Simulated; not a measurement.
The system is SiO2.

```xyz
9
Lattice="4.9166 0.0000 0.0000 -2.4583 4.2579 0.0000 0.0000 0.0000 5.4316" Properties=species:S:1:pos:R:3 pbc="T T T"
Si    2.3049    0.0000    3.6211
Si    1.3058    2.2618    0.0000
Si   -1.1524    1.9961    1.8105
O     3.2409    0.6154    2.4561
O     2.7632    2.4989    0.6455
O     1.3708    1.1435    4.2666
O     0.3049    1.7589    1.1650
O     0.7826    3.6424    4.7861
O    -1.0875    3.1144    2.9756
```

The cell comes from a database or a generator and needn't be the stable form of this composition.

Base run:

```yaml
Program: an electronic-structure code
Functional: PBE
Potentials_or_basis: built-in PAW
Cutoff: "420 eV (not typed: the program's choice for these potentials)"
k_mesh: 6 × 6 × 5
Occupations: fermi-dirac, width 0.05 eV
Spin: no spin polarisation
```

Its results: band gap on the k mesh 5.95 eV, indirect (least direct gap 6.25 eV); pressure 5.6 GPa; largest force 0.284 eV/Å.

Problem. The run is repeated on the same cell with these changes: functional from PBE to LDA. What comes out?

Solution. Band gap on the k mesh 5.71 eV, indirect (least direct gap 6.02 eV); pressure -1.9 GPa; largest force 0.057 eV/Å.

LDA binds more tightly than PBE, so the same cell stands under less pressure.

Caveats: the PAW data sets come from PBE, with cores solved anew for the run's functional, which leaves a small shift of forces and pressure (some runs).

Wall-clock times with 9 atoms in the input: PBE band structure, 11 s; LDA band structure, 16 s. They ran on 4 threads of Arm Neoverse V2. Launch command: `dft run input.yaml --threads 4 --pin off --max-ram 11264MiB --backend cpu --events-out ev --progress --plain --runs-dir out`. This isn't a like-for-like benchmark. The hosts were shared, so the times are rough. The program was a development build.
